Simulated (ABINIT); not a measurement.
# HoBi: single point with PBE

Crystal: HoBi.

```
CELL_PARAMETERS angstrom
3.88302 0.00000 0.00000
0.00000 3.88302 0.00000
0.00000 0.00000 3.88302
ATOMIC_POSITIONS crystal
Bi 0.50000 0.50000 0.50000
Ho 0.00000 0.00000 0.00000
```

Measurements of this composition are mostly on another form, of space group No. 225.

| Property | Result |
| --- | --- |
| Program | ABINIT 10.8.3 (patched build) |
| Task | single point |
| Functional | PBE |
| Potentials or basis | JTH PAW PBE v2.0 |
| Cutoff | 599 eV |
| k mesh | 7 × 7 × 7 |
| Occupations | fermi-dirac, width 0.05 eV |
| Spin | collinear spin, ferromagnetic start |
| Starting moments | [0.0, 7.0] μB |
| Fine-grid cutoff | 1197.3 eV |

| Item | Value |
| --- | --- |
| Pressure | 2.2 GPa |
| Band gap on the k mesh | none (metal or under the smearing width) |
| Net moment | 0.03 μB per cell |
| Site moments | Bi -0.03; Ho +0.12 μB |
| Valence electrons inside the program's atomic spheres | Bi 12.30; Ho 18.70 |

Levels at points of the mesh, in eV from the Fermi level:
Spin up:
```csv
k point,band 15,band 16,band 17,band 18,band 19,band 20,band 21,band 22
"(0.00, 0.00, 0.00)",-0.04,-0.04,-0.04,0.17,0.17,0.89,0.89,0.89
```
Spin down:
| k point | band 16 | band 17 | band 18 | band 19 | band 20 | band 21 |
| --- | --- | --- | --- | --- | --- | --- |
| (0.00, 0.00, 0.00) | -0.35 | 0.17 | 0.17 | 0.20 | 1.00 | 1.00 |

Run time: 3.1 min on 1 thread of Arm Neoverse V2, with other jobs on the host, peak memory 0.22 GiB.

Caveat: the magnetic or orbital state may not be the lowest; spin-orbit coupling is left out, which moves the levels of the heavy elements; the moment fell far below its start of 7 μB, so a state of higher moment may lie lower in energy; without U or exact exchange the f levels are misplaced, which can close gaps and shift moments and volumes. The state reached can hang on the start; a lower one may exist.
